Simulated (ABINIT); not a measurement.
# SiC (Moissanite 3C): relaxation of cell and atoms with LDA

Crystal: SiC (Moissanite 3C).

```xyz
2
Lattice="0.0000 2.1790 2.1790 2.1790 0.0000 2.1790 2.1790 2.1790 0.0000" Properties=species:S:1:pos:R:3 pbc="T T T"
Si    0.0000    0.0000    0.0000
C     3.2685    3.2685    3.2685
```

```json
{
 "Program": "ABINIT 10.8.3 (patched build)",
 "Task": "relaxation of cell and atoms",
 "Functional": "LDA",
 "Potentials or basis": "PseudoDojo NC SR LDA v0.4.1 standard",
 "Cutoff": "1007 eV",
 "k mesh": "8 × 8 × 8",
 "Occupations": "fermi-dirac, width 0.05 eV",
 "Spin": "no spin polarisation",
 "Cell freedom (optcell)": "2",
 "Optimiser (ionmov)": "22",
 "Cutoff smearing ecutsm (Ha)": "0.5",
 "Force stop (Ha/bohr)": "2e-05"
}
```

| Item | Value |
| --- | --- |
| Relaxed volume | 10.12 Å³/atom |
| Relaxed cell | a = 3.059 Å, b = 3.059 Å, c = 3.059 Å, α = 60.00°, β = 60.00°, γ = 60.00° |
| Space group after relaxing (to 0.05 Å) | F-43m (No. 216) |
| Energy gained by relaxing | 3.5 meV/atom |
| Ionic steps | 4 |
| Pressure after relaxing | 0.0 GPa |
| Band gap on the k mesh | 1.31 eV, indirect (least direct gap 4.55 eV) |

The path:
```tsv
step	energy change (eV)	largest force (eV/Å)	pressure (GPa)	volume (Å³)
1	0.0000	0.0000	-4.86	20.69
2	-0.0063	0.0000	-1.65	20.39
3	-0.0071	0.0000	0.06	20.23
4	-0.0071	0.0000	0.00	20.24
```

Final structure:
```cif
data_structure
_symmetry_space_group_name_H-M 'P 1'
_symmetry_Int_Tables_number 1
_cell_length_a 3.0589
_cell_length_b 3.0589
_cell_length_c 3.0589
_cell_angle_alpha 60.000
_cell_angle_beta 60.000
_cell_angle_gamma 60.000
_cell_volume 20.24
loop_
_atom_site_label
_atom_site_type_symbol
_atom_site_fract_x
_atom_site_fract_y
_atom_site_fract_z
_atom_site_occupancy
Si1 Si 0.00000 0.00000 0.00000 1
C1 C 0.75000 0.75000 0.75000 1
```

Wall time 19 s on 1 thread of AMD EPYC 9R45 96-Core Processor (Zen 5), on a shared host, peak memory 0.1 GiB.

A k mesh can miss the band edges. LDA usually gives volumes a few per cent too small.
